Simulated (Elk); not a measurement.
# YN at several volumes, all electrons

```
CELL_PARAMETERS angstrom
0.00000 2.64799 2.64799
2.64799 0.00000 2.64799
2.64799 2.64799 0.00000
ATOMIC_POSITIONS crystal
Y 0.00000 0.00000 0.00000
N 0.25000 0.25000 0.25000
```

Atom numbers follow the list: Y1, N2.

The cell is the one relaxed in the Materials Project (mp-13099), not relaxed further here; entries there can be hypothetical.

Theory: DFT, PBE, all-electron APW+lo, Dirac cores, scalar-relativistic bands in Elk 11.2.3 with local patches.

Numerical set-up: a Γ-centred 9×9×9 k mesh, Fermi–Dirac smearing of 0.0272 eV, R·Kmax = 8 on the mean sphere radius, lmax = 10, no spin polarisation; no run of a second program bears this one out, and levels, gaps and moments can depend on Elk's basis and start.

Sphere radii are held at Y 2.35, N 1.63 bohr in all runs.

```
             run  gap on the k mesh (eV)  sphere charge Y1 (e)  sphere charge N2 (e)
V/V(cell) = 0.94                       ?                36.493                 6.039
V/V(cell) = 0.96                    2.22                36.470                 6.024
V/V(cell) = 0.98                    2.16                36.449                 6.010
V/V(cell) = 0.99                    2.14                36.438                 6.003
   V/V(cell) = 1                    2.11                36.428                 5.997
V/V(cell) = 1.01                    2.08                36.419                 5.990
V/V(cell) = 1.02                    2.06                36.409                 5.984
V/V(cell) = 1.04                       ?                36.391                 5.971
V/V(cell) = 1.06                       ?                36.375                 5.960
```

(1) Give the missing entry: row "V/V(cell) = 1.04", column "gap on the k mesh (eV)".

(2) Give the missing entry: row "V/V(cell) = 0.94", column "gap on the k mesh (eV)".

(3) Give the missing entry: row "V/V(cell) = 1.06", column "gap on the k mesh (eV)".

Results:

(1) 2.00.

(2) 2.27.

(3) 1.95.

Cost: 9 timed runs behind this (inputs of 2 atoms) needed 48 s to 2.1 min of wall time each (median 1.7 min), on one thread of Arm Neoverse N1 or Intel Xeon Platinum 8488C (Sapphire Rapids), where recorded. Some hosts were shared with other jobs.
